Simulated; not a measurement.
**BaGeP₂O₈: reading a single point**

```
CELL_PARAMETERS angstrom
4.03232 2.56892 0.00000
4.03232 -2.56892 0.00000
0.67436 0.00000 -7.77988
ATOMIC_POSITIONS crystal
Ge 0.00000 0.00000 0.00000
Ba 0.00000 0.00000 0.50000
P 0.36962 0.36962 0.80495
P 0.63038 0.63038 0.19505
O 0.23140 0.23140 0.95270
O 0.76860 0.76860 0.04730
O 0.31750 0.31750 0.61720
O 0.68250 0.68250 0.38280
O 0.72880 0.22940 0.82600
O 0.77060 0.27120 0.17400
O 0.27120 0.77060 0.17400
O 0.22940 0.72880 0.82600
```

Level: r2SCAN, no spin polarisation; 500 eV; 6×6×3 Γ-centred mesh; gaussian occupations (width 0.1261 eV); the program, fixed geometry.

Q: Where is the largest force?

A: The largest is on O7 (and as large on other atoms): 2.03 eV/Å, components (0.73, 0.00, -1.89). It makes 1° with the line to a nearest neighbour, P3 at 1.56 Å, pointing towards it.

Q: Is there a gap, and of what kind?

A: The gap is 4.93 eV, indirect (the least direct gap found is 5.06 eV).

Q: Is it stable against the elements?

A: -2.55 eV an atom against the elements' usual phases (free molecules for gases, crystals otherwise, with no correction for O₂ or N₂), so it is bound against them; other compounds may still compete. Relaxing would lower it.

Q: Which orbitals make up the band edges?

A: Within 0.7 eV of the edges, the states project mainly on O p (97 %) below the gap and on Ge s (40 %), O p (21 %) and O s (16 %) above it.

Origin: a database entry at a rescaled volume. Caveats: forces this large suggest misplaced atoms in the database entry; atoms or cell far from equilibrium.

The run behind this (12 atoms in its input) needed 84 s on one thread (processor not recorded). The program was a development build.
